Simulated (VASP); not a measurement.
Runs of VASP 6.6.1 on BaIrO3. Symmetry: Pm-3m, No. 221, cubic system. Conventional cell: a = 4.101 Å, b = 4.101 Å, c = 4.101 Å, α = 90.00°, β = 90.00°, γ = 90.00°. Around Ir (site symmetry m-3m) lie 6 O at 2.05 Å. Ba (site symmetry m-3m) has 12 O at 2.90 Å as nearest neighbours. O (site symmetry 4/mmm) is surrounded by 2 Ir at 2.05 Å. Measurements of this composition are mostly on another form, of space group No. 12.

```tsv
spin	fixed moment (μB)	pressure (GPa)	moment (μB)
collinear, typed start	2.06	-2.2	2.06
collinear, zero start	0.0	-5.8	0.00
collinear, typed start	0.59	(b)	0.59
collinear, typed start	-	(a)	0.90
```

Alike in all rows: task single point; level r2SCAN; potentials or basis VASP PAW PBE potentials, release 64 (Ir, Ba_sv, O); cell as given; k mesh 5 × 5 × 5; cutoff (eV) 520; smearing fermi-dirac 0.03 eV.

Problem. Fill in the values left out.

Solution. (a) -5.4; (b) -5.6.

Caveats: the PAW data sets were made with another functional, which shifts forces and pressure a little; the total moment is fixed, so each spin has its own Fermi level (some runs).

Run times: 4 timed runs behind this (r2SCAN single point; inputs of 5 atoms) took 1.8 to 4.4 min of wall time each, on one MPI rank of Intel Xeon Platinum 8559C (Emerald Rapids). Launch command: `mpirun -np 1 vasp_std > vasp.out`. The hosts were shared with other jobs.
